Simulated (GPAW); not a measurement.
# SbAs (R3m) in GPAW: settings compared

The runs below take SbAs through band structure, with revPBE, r2SCAN.

Everything below comes from runs of GPAW 26.7.0. Logs are shortened: lines on timing, memory, paths and dates and some standing lists are left out, and cuts for length are marked. The log counts tension as positive stress, the text compression.

## Step 1: Starting point

Symmetry: R3m, No. 160, trigonal system. Conventional cell: a = 4.065 Å, b = 4.065 Å, c = 11.150 Å, α = 90.00°, β = 90.00°, γ = 120.00°. Around Sb (site symmetry 3m) lie 3 As at 2.73 Å. As (site symmetry 3m) is surrounded by 3 Sb at 2.73 Å.

The cell is a database's computed one.

## Step 2: Band structure, revPBE

run.py

```python
from ase.dft.bandgap import bandgap
from ase.io import read, write
from ase.units import GPa
from gpaw import GPAW, PW

atoms = read('POSCAR')

calc = GPAW(mode=PW(600),
            xc='revPBE',
            kpts={'size': (8, 8, 8), 'gamma': True},
            occupations={'name': 'fermi-dirac', 'width': 0.05},
            nbands=19,
            convergence={'density': 1e-05, 'energy': 1e-05},
            maxiter=150,
            txt='gpaw.txt')
atoms.calc = calc
energy = atoms.get_potential_energy()
forces = atoms.get_forces()
stress = atoms.get_stress()
calc.write('gs.gpw')
write('result.traj', atoms)
print(f'Energy: {energy:.6f} eV')
print('Forces (eV/A):')
print(forces.round(4))
print('Stress (GPa):', (stress / GPa).round(3))
print('Fermi level:', round(calc.get_fermi_level(), 4), 'eV')
print(f'Gap: {bandgap(calc)[0]:.4f} eV, direct: {bandgap(calc, direct=True)[0]:.4f} eV')

path = atoms.cell.bandpath('GLB1,BZGX,QFP1Z,LP', npoints=100, eps=1e-4)
bs_calc = calc.fixed_density(kpts=path, symmetry='off', nbands=31,
                             convergence={'bands': 'CBM+6.0', 'eigenstates': 1e-6}, txt='bands.txt')
bs = bs_calc.band_structure()
bs.write('bs.json')
print(f'Gap on the path: {bandgap(bs_calc)[0]:.4f} eV')
```

POSCAR

```
SbAs
1.0
    2.0327141219      1.1735880455      3.7165943000
   -2.0327141219      1.1735880455      3.7165943000
    0.0000000000     -2.3471760909      3.7165943000
Sb As
1 1
Direct
    0.7709015900      0.7709015900      0.7709015900
    0.2291004100      0.2291004100      0.2291004100
```

Potentials or basis: the program's PAW data sets (release 1.2.1) made for this functional, pw.

Run with:

```sh
OMP_NUM_THREADS=1 python run.py
```

gpaw.txt:

```text
__  _  _
 | _ |_)|_||  |
 |__||  | ||/\| - 26.7.0

Input parameters:
  mode=PW(ecut=600.0),
  convergence={'density': 1e-05, 'energy': 1e-05},
  kpts=MonkhorstPack(size=(8, 8, 8), gamma=True),
  maxiter=150,
  nbands=19,
  occupations=Occupations(name='fermi-dirac', width=0.05),
  xc=XC(name='revPBE')

Diagonalizing LCAO Hamiltonian
Converting LCAO to pw mode

       Sb

       As

Atoms  # Å, Bohr magnetons
|   | symbol |         x |        y |        z |    initial magnetic moments |
|---|--------|-----------|----------|----------|-----------------------------|
| 0 |     Sb | -0.000000 | 0.000000 | 8.595385 | ( 0.0000,  0.0000,  0.0000) |
| 1 |     As |  0.000000 | 0.000000 | 2.554420 | ( 0.0000,  0.0000,  0.0000) |

Unit cell  # Å
| periodic |         x |         y |        z |  lengths |    angles |
|----------|-----------|-----------|----------|----------|-----------|
|      yes |  2.032714 |  1.173588 | 3.716594 | 4.395715 | 55.088154 |
|      yes | -2.032714 |  1.173588 | 3.716594 | 4.395715 | 55.088154 |
|      yes |  0.000000 | -2.347176 | 3.716594 | 4.395715 | 55.088154 |

Number of symmetries: 6
Symmetry operations  # r_c * U_cc + t_c -> r_c
|   | kind |            matrix            |
|---|------|------------------------------|
| 0 |  E   |  1, 0, 0,  0, 1, 0,  0, 0, 1 |
| 1 |  σ   |  1, 0, 0,  0, 0, 1,  0, 1, 0 |
| 2 |  σ   |  0, 1, 0,  1, 0, 0,  0, 0, 1 |
| 3 |  C3  |  0, 1, 0,  0, 0, 1,  1, 0, 0 |
| 4 |  C3  |  0, 0, 1,  1, 0, 0,  0, 1, 0 |
| 5 |  σ   |  0, 0, 1,  0, 1, 0,  1, 0, 0 |

BZ-sampling:
  Number of BZ points: 512
  Number of IBZ points: 65

  Monkhorst-Pack size: [8, 8, 8]
  Monkhorst-Pack shift: [0.0625, 0.0625, 0.0625]

K-points  # in reciprocal-cell coordinates
|     |                                coordinates |     weight |
|-----|--------------------------------------------|------------|
|   0 | (  0.00000000,   0.00000000,   0.00000000) | 0.00195312 |
|   1 | (  0.12500000,   0.00000000,  -0.12500000) | 0.01171875 |
|   2 | (  0.12500000,   0.00000000,   0.00000000) | 0.01171875 |
|   3 | (  0.12500000,   0.12500000,  -0.12500000) | 0.01171875 |
|   4 | (  0.12500000,   0.12500000,   0.00000000) | 0.01171875 |
|   5 | (  0.12500000,   0.12500000,   0.12500000) | 0.00390625 |
|   6 | (  0.25000000,  -0.12500000,  -0.12500000) | 0.01171875 |
|   7 | (  0.25000000,   0.00000000,  -0.25000000) | 0.01171875 |
|   8 | (  0.25000000,   0.00000000,  -0.12500000) | 0.02343750 |
|   9 | (  0.25000000,   0.00000000,   0.00000000) | 0.01171875 |
| ... |                                            |            |
|  64 | (  0.50000000,   0.50000000,   0.50000000) | 0.00195312 |

Plane wave coefficients: 1809
Cutoff: 600.0 eV

Spin-components: 1 (collinear spins)
Bands:           19
Projectors:      11
Spin-degeneracy: 2
Datatype:        complex128

Parallelization:
  kpt:    1
  domain: 1
  band:   1

Density:
  Valence electrons: 20.0
  Components: 1
  Grid points: [25 25 25]
  Charge: 0.0  # |e|

Potential:
  Grid points: [25 25 25]

species:
  Sb:
    name:    Antimony
    Z:       51.0
    valence: 15
    core:    36
    charge:  0.0  # [|e|]
    compensation charges:
      type: gauss
      rc: 0.36  # [Å]
      lmax: 2
    cutoffs:
      filter: 2.23  # [Å]
      core: 2.23  # [Å]
    projectors
    | kind |    occ | energy [eV] | rcut [Å] |
    |------|--------|-------------|----------|
    |   5s |  2.000 |     -12.751 |    1.154 |
    |   5p |  3.000 |      -4.783 |    1.233 |
    |   4d | 10.000 |     -33.492 |    1.196 |
    |    s |        |      14.460 |    1.154 |
    |    p |        |      22.428 |    1.233 |
    |    d |        |      -6.280 |    1.196 |

    Using partial waves for Sb as LCAO basis

  As:
    name:    Arsenic
    Z:       33.0
    valence: 5
    core:    28
    charge:  0.0  # [|e|]
    compensation charges:
      type: gauss
      rc: 0.33  # [Å]
      lmax: 2
    cutoffs:
      filter: 1.87  # [Å]
      core: 2.96  # [Å]
    projectors
    | kind |    occ | energy [eV] | rcut [Å] |
    |------|--------|-------------|----------|
    |   4s |  2.000 |     -14.425 |    1.058 |
    |   4p |  3.000 |      -5.155 |    1.058 |
    |    s |        |      12.786 |    1.058 |
    |    p |        |      22.056 |    1.058 |
    |    d |        |       0.000 |    1.058 |

    Using partial waves for As as LCAO basis

Reference energy: -237795.511353  # eV

eigensolver:
  PPCG
  Converge bands: occupied
  niter=2

density mixing:
  MSR1-Mixer
  Pratt-step length: 0.05
  Maximum mixing coefficient: 0.75
  Old densities: 10
  SVD Regularization: 0.005
  Good broyden scale: 1.0
  Trust region scale: 1.0
  Backstep threshold: 4.0
  History deletion threshold: 6.0
  Fourier metric: weight=20.0, sigma=0.015

occupation numbers:
  Fermi-Dirac:
    width: 0.0500  # eV

poisson solver:
  ecut: 4800.0  # eV

xc functional:
  name: revPBE with 2 nearest neighbor stencil

convergence criteria:
- Maximum integral of absolute [dens]ity change: 1e-05 electrons / valence electron
- Maximum [total energy] change in last 3 cyles: 1e-05 eV / valence electron
- Maximum integral of absolute [eigenst]ate change: 4e-08 eV^2 / valence electron
maximum number of iterations: 150

SCF iterations
|iter     | |      energy | eigst |  dens |
|---------|-|-------------|-------|-------|
|iter:   1| |   -8.503497 | +0.16 |       |
|iter:   2| |   -8.495872 | -2.02 | -1.40 |
|iter:   3| |   -8.467614 | -2.49 | -1.44 |
|iter:   4| |   -8.467339 | -3.21 | -1.95 |
|iter:   5| |   -8.467462 | -4.52 | -2.74 |
|iter:   6| |   -8.467491c| -5.41 | -3.18 |
|iter:   7| |   -8.467493c| -6.50 | -3.97 |
|iter:   8| |   -8.467493c| -7.20 | -4.53 |
|iter:   9| |   -8.467493c| -8.24c| -5.39c|

Converged in 9 steps
Energy contributions relative to reference atoms: (reference = -237795.511353)

Energy contributions:
  Kinetic:           9.388361
  Coulomb:         -10.062798
  Zero:              0.151203
  External:          0.000000
  Xc:               -7.943444
  Entropy:          -0.001630
  Spinorbit:         0.000000
  ----------------------------
  Free energy:      -8.468308
  Extrapolated:     -8.467493

dipole moment: (-0.000000, 0.000000, 3.319124)  # |e|*Ang

Fermi level: 6.801
Eigenvalues  # (at kpt = [0.000, 0.000, 0.000])
| band index |      eig [eV] | occ [0-2] |
|------------|---------------|-----------|
|          0 |       -22.803 |     2.000 |
|        ... |               |           |
|          2 |       -22.773 |     2.000 |
|          3 |       -22.773 |     2.000 |
|          4 |       -22.765 |     2.000 |
|          5 |        -6.885 |     2.000 |
|          6 |         1.211 |     2.000 |
|          7 |         4.424 |     2.000 |
[... 9 lines left out ...]
|         17 |        14.607 |     0.000 |
|         18 |        14.607 |     0.000 |

No gap
No difference between direct/indirect transitions

Forces  # eV/Ang
|       x |        y |        z |
|---------|----------|----------|
| 0.00000 | -0.00000 | -0.18706 |  # Sb   0
| 0.00000 |  0.00000 |  0.18690 |  # As   1

Stress tensor  # eV/Ang^3
|         x |         y |         z |
|-----------|-----------|-----------|
| -0.014146 | -0.000000 | -0.000000 |
| -0.000000 | -0.014146 |  0.000000 |
| -0.000000 |  0.000000 | -0.010132 |

# Writing to gs.gpw (mode='')
```

It took 70 s on 1 thread of Arm Neoverse V2, shared host; peak memory 0.35 GiB.

What came out:

- Free energy: -8.4683 eV
- Pressure: 2.1 GPa
- Largest force: 0.187 eV/Å
- Band gap along the path: none (metal or under the smearing width)

Forces in eV/Å, atoms in the order of the input:
```
Sb   0.000  0.000 -0.187
As   0.000  0.000  0.187
```

Levels at the corners of the path, in eV from the Fermi level:
| point | band 8 | band 9 | band 10 | band 11 | band 12 | band 13 |
| --- | --- | --- | --- | --- | --- | --- |
| Γ | -2.38 | -1.95 | -1.95 | 1.75 | 2.73 | 2.73 |
| L | -2.46 | -2.46 | -0.55 | -0.31 | 0.37 | 0.99 |
| B1 | -5.28 | -4.96 | -1.20 | 0.91 | 4.61 | 4.70 |
| B | -5.28 | -4.96 | -1.20 | 0.91 | 4.61 | 4.70 |
| Z | -1.63 | -1.63 | -0.71 | 0.57 | 0.57 | 1.41 |
| Γ | -2.38 | -1.95 | -1.95 | 1.75 | 2.73 | 2.73 |
| X | -5.54 | -3.38 | -3.14 | 2.81 | 2.90 | 4.81 |
| Q | -5.54 | -3.38 | -3.14 | 2.81 | 2.90 | 4.81 |
| F | -5.54 | -3.92 | -3.80 | 1.51 | 4.89 | 5.84 |
| P1 | -5.58 | -3.42 | -2.85 | 2.12 | 3.37 | 5.11 |
| Z | -1.63 | -1.63 | -0.71 | 0.57 | 0.57 | 1.41 |
| L | -2.46 | -2.46 | -0.55 | -0.31 | 0.37 | 0.99 |
| P | -5.58 | -3.42 | -2.85 | 2.12 | 3.37 | 5.11 |

Caveat: spin-orbit coupling is left out, which moves the levels of the heavy elements.

## Step 3: Band structure, r2SCAN, spin-orbit coupling, no magnetisation

run.py: that of step 2 with these lines changed.

```diff
@@ -1,11 +1,20 @@
+import numpy as np
+from ase import Atoms
 from ase.dft.bandgap import bandgap
-from ase.io import read, write
+from ase.io import write
 from ase.units import GPa
 from gpaw import GPAW, PW
+from gpaw.spinorbit import soc_eigenstates
 
-atoms = read('POSCAR')
+atoms = Atoms(['Sb', 'As'],
+              cell=[[2.0327141219, 1.1735880455, 3.7165943],
+                    [-2.0327141219, 1.1735880455, 3.7165943],
+                    [0.0, -2.3471760909, 3.7165943]],
+              scaled_positions=[[0.77090159, 0.77090159, 0.77090159],
+                                [0.22910041, 0.22910041, 0.22910041]],
+              pbc=True)
 
 calc = GPAW(mode=PW(600),
-            xc='revPBE',
-            kpts={'size': (8, 8, 8), 'gamma': True},
+            xc='MGGA_X_R2SCAN+MGGA_C_R2SCAN',
+            kpts={'size': (6, 6, 6), 'gamma': True},
             occupations={'name': 'fermi-dirac', 'width': 0.05},
@@ -34 +43,7 @@
 print(f'Gap on the path: {bandgap(bs_calc)[0]:.4f} eV')
+
+soc = soc_eigenstates(bs_calc, theta=0, phi=0, ignore_xc_potential=True)
+np.savetxt('soc_bands.dat', soc.eigenvalues(), fmt='%.4f')
+mesh = soc_eigenstates('gs.gpw', theta=0, phi=0, ignore_xc_potential=True)
+np.savetxt('soc_mesh.dat', mesh.eigenvalues(), fmt='%.4f')
+print('Fermi level with spin-orbit coupling:', round(mesh.fermi_level, 4), 'eV')
```

Potentials or basis: GPAW PAW data sets (gpaw-data 1.2.1), pw.

Run with:

```sh
OMP_NUM_THREADS=1 python run.py
```

gpaw.txt:

```text
__  _  _
 | _ |_)|_||  |
 |__||  | ||/\| - 26.7.0

Input parameters:
  mode=PW(ecut=600.0),
  convergence={'density': 1e-05, 'energy': 1e-05},
  kpts=MonkhorstPack(size=(6, 6, 6), gamma=True),
  maxiter=150,
  nbands=19,
  occupations=Occupations(name='fermi-dirac', width=0.05),
  xc=XC(name='MGGA_X_R2SCAN+MGGA_C_R2SCAN')

Diagonalizing LCAO Hamiltonian
Converting LCAO to pw mode

       Sb

       As

Atoms  # Å, Bohr magnetons
|   | symbol |         x |        y |        z |    initial magnetic moments |
|---|--------|-----------|----------|----------|-----------------------------|
| 0 |     Sb | -0.000000 | 0.000000 | 8.595385 | ( 0.0000,  0.0000,  0.0000) |
| 1 |     As |  0.000000 | 0.000000 | 2.554420 | ( 0.0000,  0.0000,  0.0000) |

Unit cell  # Å
| periodic |         x |         y |        z |  lengths |    angles |
|----------|-----------|-----------|----------|----------|-----------|
|      yes |  2.032714 |  1.173588 | 3.716594 | 4.395715 | 55.088154 |
|      yes | -2.032714 |  1.173588 | 3.716594 | 4.395715 | 55.088154 |
|      yes |  0.000000 | -2.347176 | 3.716594 | 4.395715 | 55.088154 |

Number of symmetries: 6
Symmetry operations  # r_c * U_cc + t_c -> r_c
|   | kind |            matrix            |
|---|------|------------------------------|
| 0 |  E   |  1, 0, 0,  0, 1, 0,  0, 0, 1 |
| 1 |  σ   |  1, 0, 0,  0, 0, 1,  0, 1, 0 |
| 2 |  σ   |  0, 1, 0,  1, 0, 0,  0, 0, 1 |
| 3 |  C3  |  0, 1, 0,  0, 0, 1,  1, 0, 0 |
| 4 |  C3  |  0, 0, 1,  1, 0, 0,  0, 1, 0 |
| 5 |  σ   |  0, 0, 1,  0, 1, 0,  1, 0, 0 |

BZ-sampling:
  Number of BZ points: 216
  Number of IBZ points: 32

  Monkhorst-Pack size: [6, 6, 6]
  Monkhorst-Pack shift: [0.08333333333333333, 0.08333333333333333, 0.08333333333333333]

K-points  # in reciprocal-cell coordinates
|     |                                coordinates |     weight |
|-----|--------------------------------------------|------------|
|   0 | (  0.00000000,   0.00000000,   0.00000000) | 0.00462963 |
|   1 | (  0.16666667,   0.00000000,  -0.16666667) | 0.02777778 |
|   2 | (  0.16666667,   0.00000000,   0.00000000) | 0.02777778 |
|   3 | (  0.16666667,   0.16666667,  -0.16666667) | 0.02777778 |
|   4 | (  0.16666667,   0.16666667,   0.00000000) | 0.02777778 |
|   5 | (  0.16666667,   0.16666667,   0.16666667) | 0.00925926 |
|   6 | (  0.33333333,  -0.16666667,  -0.16666667) | 0.02777778 |
|   7 | (  0.33333333,   0.00000000,  -0.33333333) | 0.02777778 |
|   8 | (  0.33333333,   0.00000000,  -0.16666667) | 0.05555556 |
|   9 | (  0.33333333,   0.00000000,   0.00000000) | 0.02777778 |
| ... |                                            |            |
|  31 | (  0.50000000,   0.50000000,   0.50000000) | 0.00462963 |

Plane wave coefficients: 1809
Cutoff: 600.0 eV

Spin-components: 1 (collinear spins)
Bands:           19
Projectors:      11
Spin-degeneracy: 2
Datatype:        complex128

Parallelization:
  kpt:    1
  domain: 1
  band:   1

Density:
  Valence electrons: 20.0
  Components: 1
  Grid points: [25 25 25]
  Charge: 0.0  # |e|

Potential:
  Grid points: [25 25 25]

species:
  Sb:
    name:    Antimony
    Z:       51.0
    valence: 15
    core:    36
    charge:  0.0  # [|e|]
    compensation charges:
      type: gauss
      rc: 0.36  # [Å]
      lmax: 2
    cutoffs:
      filter: 2.23  # [Å]
      core: 2.23  # [Å]
    projectors
    | kind |    occ | energy [eV] | rcut [Å] |
    |------|--------|-------------|----------|
    |   5s |  2.000 |     -12.815 |    1.154 |
    |   5p |  3.000 |      -4.830 |    1.233 |
    |   4d | 10.000 |     -33.514 |    1.196 |
    |    s |        |      14.396 |    1.154 |
    |    p |        |      22.381 |    1.233 |
    |    d |        |      -6.303 |    1.196 |

    Using partial waves for Sb as LCAO basis

  As:
    name:    Arsenic
    Z:       33.0
    valence: 5
    core:    28
    charge:  0.0  # [|e|]
    compensation charges:
      type: gauss
      rc: 0.33  # [Å]
      lmax: 2
    cutoffs:
      filter: 1.87  # [Å]
      core: 2.96  # [Å]
    projectors
    | kind |    occ | energy [eV] | rcut [Å] |
    |------|--------|-------------|----------|
    |   4s |  2.000 |     -14.487 |    1.058 |
    |   4p |  3.000 |      -5.196 |    1.058 |
    |    s |        |      12.725 |    1.058 |
    |    p |        |      22.016 |    1.058 |
    |    d |        |       0.000 |    1.058 |

    Using partial waves for As as LCAO basis

Reference energy: -237784.531848  # eV

eigensolver:
  PPCG
  Converge bands: occupied
  niter=2

density mixing:
  MSR1-Mixer
  Pratt-step length: 0.05
  Maximum mixing coefficient: 0.75
  Old densities: 10
  SVD Regularization: 0.005
  Good broyden scale: 1.0
  Trust region scale: 1.0
  Backstep threshold: 4.0
  History deletion threshold: 6.0
  Fourier metric: weight=20.0, sigma=0.015

occupation numbers:
  Fermi-Dirac:
    width: 0.0500  # eV

poisson solver:
  ecut: 4800.0  # eV

xc functional:
  name: MGGA_X_R2SCAN+MGGA_C_R2SCAN with 2 nearest neighbor stencil

convergence criteria:
- Maximum integral of absolute [dens]ity change: 1e-05 electrons / valence electron
- Maximum [total energy] change in last 3 cyles: 1e-05 eV / valence electron
- Maximum integral of absolute [eigenst]ate change: 4e-08 eV^2 / valence electron
maximum number of iterations: 150

SCF iterations
|iter     | |      energy | eigst |  dens |
|---------|-|-------------|-------|-------|
|iter:   1| |  -35.034054 | +0.17 |       |
|iter:   2| |  -32.530816 | -1.04 | -1.40 |
|iter:   3| |  -32.530765 | -1.62 | -1.40 |
|iter:   4| |  -32.524081 | -2.64 | -1.69 |
|iter:   5| |  -32.531683 | -3.31 | -1.82 |
|iter:   6| |  -32.534186 | -3.29 | -2.30 |
|iter:   7| |  -32.534373 | -4.49 | -3.01 |
|iter:   8| |  -32.534403 | -5.11 | -3.79 |
|iter:   9| |  -32.534406c| -5.88 | -4.19 |
|iter:  10| |  -32.534406c| -7.21 | -4.95 |
|iter:  11| |  -32.534406c| -7.91c| -5.32c|

Converged in 11 steps
Energy contributions relative to reference atoms: (reference = -237784.531848)

Energy contributions:
  Kinetic:           8.425871
  Coulomb:          -8.710734
  Zero:             -0.105305
  External:          0.000000
  Xc:              -32.143182
  Entropy:          -0.002113
  Spinorbit:         0.000000
  ----------------------------
  Free energy:     -32.535463
  Extrapolated:    -32.534406

dipole moment: (-0.000000, 0.000000, 3.378133)  # |e|*Ang

Fermi level: 6.491
Eigenvalues  # (at kpt = [0.000, 0.000, 0.000])
| band index |      eig [eV] | occ [0-2] |
|------------|---------------|-----------|
|          0 |       -23.803 |     2.000 |
|        ... |               |           |
|          2 |       -23.767 |     2.000 |
|          3 |       -23.767 |     2.000 |
|          4 |       -23.754 |     2.000 |
|          5 |        -7.706 |     2.000 |
|          6 |         0.944 |     2.000 |
|          7 |         4.071 |     2.000 |
[... 9 lines left out ...]
|         17 |        14.870 |     0.000 |
|         18 |        14.870 |     0.000 |

No gap
No difference between direct/indirect transitions

Forces  # eV/Ang
|        x |        y |        z |
|----------|----------|----------|
|  0.00000 |  0.00000 |  0.11842 |  # Sb   0
| -0.00000 | -0.00000 | -0.11844 |  # As   1

Stress tensor  # eV/Ang^3
|         x |         y |         z |
|-----------|-----------|-----------|
|  0.002384 |  0.000000 | -0.000000 |
|  0.000000 |  0.002384 | -0.000000 |
| -0.000000 | -0.000000 |  0.003865 |

# Writing to gs.gpw (mode='')
```

Run time: 3.4 min. Hardware: 1 thread of Arm Neoverse V1, shared host; peak memory 0.47 GiB.

What came out:

```
Free energy             : -32.5355 eV
Pressure                : -0.5 GPa
Largest force           : 0.118 eV/Å
Band gap along the path : none (metal or under the smearing width)
```

Forces on the atoms (eV/Å):
```
Sb   0.000  0.000  0.118
As   0.000  0.000 -0.118
```

Stress tensor (GPa, compression positive):
```
-0.38  0.00  0.00
 0.00 -0.38  0.00
 0.00  0.00 -0.62
```

Levels at the corners of the path, in eV from the Fermi level:
```
point  band 16  band 17  band 18  band 19  band 20  band 21  band 22  band 23  band 24  band 25
    Γ    -2.58    -2.04    -2.04    -1.82    -1.82     1.90     1.90     2.84     2.84     3.22
    L    -2.60    -2.48    -2.48    -0.40    -0.40    -0.14    -0.14     0.65     0.65     1.20
   B1    -5.37    -5.13    -5.03    -1.20    -1.19     1.14     1.16     4.94     5.06     5.14
    B    -5.37    -5.13    -5.03    -1.20    -1.19     1.14     1.16     4.94     5.06     5.14
    Z    -1.84    -1.49    -1.49    -0.45    -0.45     0.54     0.54     0.92     0.92     1.68
    Γ    -2.58    -2.04    -2.04    -1.82    -1.82     1.90     1.90     2.84     2.84     3.22
    X    -5.65    -3.56    -3.39    -3.26    -3.04     2.95     2.99     3.29     3.42     5.25
    Q    -5.65    -3.56    -3.39    -3.26    -3.04     2.95     2.99     3.29     3.42     5.25
    F    -5.67    -4.13    -4.13    -3.80    -3.80     1.84     1.84     5.19     5.19     6.37
   P1    -5.69    -3.56    -3.54    -2.83    -2.79     2.40     2.42     3.65     3.65     5.62
    Z    -1.84    -1.49    -1.49    -0.45    -0.45     0.54     0.54     0.92     0.92     1.68
    L    -2.60    -2.48    -2.48    -0.40    -0.40    -0.14    -0.14     0.65     0.65     1.20
    P    -5.69    -3.56    -3.54    -2.83    -2.79     2.40     2.42     3.65     3.65     5.62
```

Caveat: spin-orbit coupling was added after a scalar SCF, so levels and gaps hold it while energy, forces, pressure and moments don't; this program's spin-orbit splittings come out too wide for heavy elements; the PAW data sets were made with another functional, which shifts forces and pressure a little.
